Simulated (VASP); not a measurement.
Wanted: the native input for a VASP 6.6.1 run.

| Quantity | Value |
| --- | --- |
| Task | relaxation of cell and atoms |
| Functional | vdW-DF |
| Potentials or basis | VASP PAW PBE potentials, release 64 (Hf_pv, S) |
| Cutoff | 600 eV |
| k mesh | 8 × 8 × 5 |
| Occupations | fermi-dirac, width 0.05 eV |
| Spin | no spin polarisation |
| Further INCAR settings | ALGO = Normal; EDIFF = 1e-06; IBRION = 2; EDIFFG = -0.02; NSW = 40; ISIF = 3 |

The structure of HfS2 lies in POSCAR:

```
HfS2
1.0
    3.6396641800      0.0000000000      0.0000000000
   -1.8198320900      3.1520416411      0.0000000000
    0.0000000000      0.0000000000      6.0555624700
Hf S
1 2
Direct
    0.0000000000      0.0000000000      0.0000000000
    0.3333333333      0.6666666667      0.2360479500
    0.6666666667      0.3333333333      0.7639520500
```

The cell is a database's computed one.

The input as run:

INCAR

```
SYSTEM = HfS2
AGGAC = 0.0
ALGO = Normal
EDIFF = 1E-6
EDIFFG = -0.02
ENCUT = 600
GGA = RE
IBRION = 2
ISIF = 3
ISMEAR = -1
LASPH = .TRUE.
LCHARG = .FALSE.
LREAL = .FALSE.
LUSE_VDW = .TRUE.
LWAVE = .FALSE.
NELM = 60
NSW = 40
PREC = Accurate
SIGMA = 0.05
```

KPOINTS

```
k-points
0
G
  8 8 5
  0 0 0
```

Potentials or basis: VASP PAW PBE potentials, release 64 (Hf_pv, S).

Run with:

```console
$ cat potpaw_PBE.64/Hf_pv/POTCAR potpaw_PBE.64/S/POTCAR > POTCAR
$ mpirun -np 1 vasp_std > vasp.out
```

It gave:

* Relaxed volume: 24.40 Å³/atom
* Relaxed cell: a = 3.697 Å, b = 3.697 Å, c = 6.183 Å, α = 90.00°, β = 90.00°, γ = 120.00°
* Space group after relaxing (to 0.05 Å): P-3m1 (No. 164)
* Energy gained by relaxing: 14.1 meV/atom
* Ionic steps: 10
* Pressure after relaxing: -0.1 GPa
* Largest force after relaxing: 0.008 eV/Å
* Band gap on the k mesh: 1.37 eV, indirect (least direct gap 2.02 eV)

Caveat: the PAW data sets were made with another functional, which shifts forces and pressure a little; spin-orbit coupling is left out, which moves the levels of the heavy elements; an odd mesh through Γ misses points on the zone boundary, where band edges often lie.

It took 7.8 min on 1 thread of Intel(R) Xeon(R) 6975P-C (Granite Rapids), with other jobs on the host, peak memory 0.47 GiB.
